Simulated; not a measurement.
## ReH4NO4, one structure, two calculations

Cell: an entry of the Crystallography Open Database (COD; perhaps a calculated or model structure), ions relaxed with PBE at fixed cell.

Space group I4_1/a:1 (No. 88); a = 6.0009, c = 12.4466 Å.

```
site  Wyckoff  site symmetry       x       y       z
  Re       4b           -4..  0.5000  0.0000  0.2500
   H      16f              1  0.9549  0.3684  0.2993
   N       4a           -4..  0.0000  0.5000  0.2500
   O      16f              1  0.7056  0.1194  0.1698
```

One atom of each set is listed; the run and its k-mesh use a cell of 20 atoms with edges of 7.53, 7.53, 7.53 Å.

First run. Computed with an electronic-structure code: DFT, PBE, plane waves and PAW, scalar-relativistic, 420 eV cutoff, Γ-centred 5×5×5 k-points, Fermi–Dirac smearing 0.02 eV.

| site | V_zz (10²¹ V/m²) | η |
| --- | --- | --- |
| Re | 0.73 | 0.00 |
| H | 2.82 | 0.01 |
| N | 0.10 | 0.00 |
| O | 3.06 | 0.16 |

Second run. The same atoms and settings, except that the functional is r2SCAN and the cutoff is 500 eV.

(1) What does the second run give?

## Answers

(1) 

```tsv
site	V_zz	η	change of V_zz
Re	0.90	0.00	+0.17
H	2.74	0.01	-0.08
N	0.091	0.00	-0.01
O	3.30	0.14	+0.24
```

The largest change of V_zz is on O, from 3.06 to 3.30. In per cent, |V_zz| changes by +23 on Re, -3 on H, +8 on O (all sites that start above 0.5).

Spin–orbit coupling is left out, which by the program's warning shifts gradients at and beside heavy atoms such as Re by some per cent, and by up to a factor of two. The lattice is static: at room temperature ammonium may turn and average the couplings of its hydrogen.
For the second run: The largest force is 0.7 eV/Å, so the atoms aren't at the calculated equilibrium and relaxing them would move these values.

Timing: of two timed runs behind this (inputs of 20 atoms), the shorter took 51 s of wall time and the longer 60 s, on one thread of Arm Neoverse V2. Launch command: `dft run input.yaml --threads 1 --pin off --max-ram 2560MiB --backend cpu --events-out ev --progress --plain --runs-dir out`. The hosts were shared, and the program was a development build.
